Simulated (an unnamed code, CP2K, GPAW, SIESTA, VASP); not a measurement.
# AlRh: 5 runs at one level of theory

```
Rh Al
1.0
     2.97732    0.00000    0.00000
     0.00000    2.97732    0.00000
     0.00000    0.00000    2.97732
Rh Al
1 1
Direct
  0.50000 0.50000 0.50000
  0.00000 0.00000 0.00000
```

The cell comes from a database or a generator and needn't be the stable form of this composition.

Alike in all runs: task band structure; functional LDA; k mesh 9 × 9 × 9; occupations fermi-dirac, width 0.05 eV; no spin polarisation; no spin-orbit coupling. LDA stands for any of its common fits. Pressure is positive in compression and, in plane waves, holds the error of the finite cutoff.

```json
{"program and potentials": "SIESTA, files PseudoDojo sr-lda-0.4.1-standard, DZP (energy shift 0.003 Ry; two zetas on semicore shells)", "plane-wave cutoff (eV)": "-", "notes": "atomic basis; 10 valence electrons an atom on average", "pressure (GPa)": "-5.25"}
{"program and potentials": "GPAW, the program's PAW data sets (release 1.2.1) made for this functional", "plane-wave cutoff (eV)": "600", "notes": "9 valence electrons an atom on average", "pressure (GPa)": "-4.46"}
{"program and potentials": "unnamed code, all-electron LAPW, scalar-relativistic", "plane-wave cutoff (eV)": "-", "notes": "-", "pressure (GPa)": "-6.19"}
{"program and potentials": "VASP, LDA PAW files Al, Rh_pv, 520 eV", "plane-wave cutoff (eV)": "520", "notes": "9 valence electrons an atom on average", "pressure (GPa)": "-5.61"}
{"program and potentials": "CP2K, GTH_POTENTIALS Rh GTH-PADE-q17, Al GTH-PADE-q3; TZVP-MOLOPT-PBE-GTH basis", "plane-wave cutoff (eV)": "-", "notes": "atomic basis; 10 valence electrons an atom on average", "pressure (GPa)": "-8.23"}
```

The pressure spans -8.23 (CP2K, GTH_POTENTIALS Rh GTH-PADE-q17, Al GTH-PADE-q3; TZVP-MOLOPT-PBE-GTH basis) to -4.46 GPa (GPAW, the program's PAW data sets (release 1.2.1) made for this functional), with all-electron results at -6.19. The pressure on the cell as given of CP2K, GTH_POTENTIALS Rh GTH-PADE-q17, Al GTH-PADE-q3; TZVP-MOLOPT-PBE-GTH basis lies far from the others; the cause wasn't traced. Rows in atomic bases carry the error of their basis and grid, which can be large.

The functional is the same throughout but for its coding, so the spread measures potentials, basis and numerics; runs on potential files found faulty are left out.

Time and hardware:

|  | SIESTA | GPAW | unnamed code | VASP | CP2K |
| --- | --- | --- | --- | --- | --- |
| wall time | - | - | 7.7 s | - | - |
| run on | 1 thread | 1 thread | 1 thread | 1 core | 1 thread |
| processor | Arm Neoverse V2 | Arm Neoverse V1 | Intel Xeon at 2.7 GHz | AMD EPYC 9R45 (Zen 5) | Arm Neoverse V2 |
| launch command | `siesta AlRh.fdf > AlRh.out 2>&1` | `OMP_NUM_THREADS=1 python run.py` | `dft run input.yaml --threads 1 --pin off --max-ram 3072MiB --backend cpu --events-out ev --progress --plain --runs-dir out` | `mpirun -np 1 vasp_std > vasp.out` | `OMP_NUM_THREADS=1 cp2k.psmp -i alrh_bands.inp -o alrh_bands.out` |

Each time is that of a single run on a host shared with other jobs, which can slow it. A run may also have computed things that aren't shown. The unnamed code was a development build.
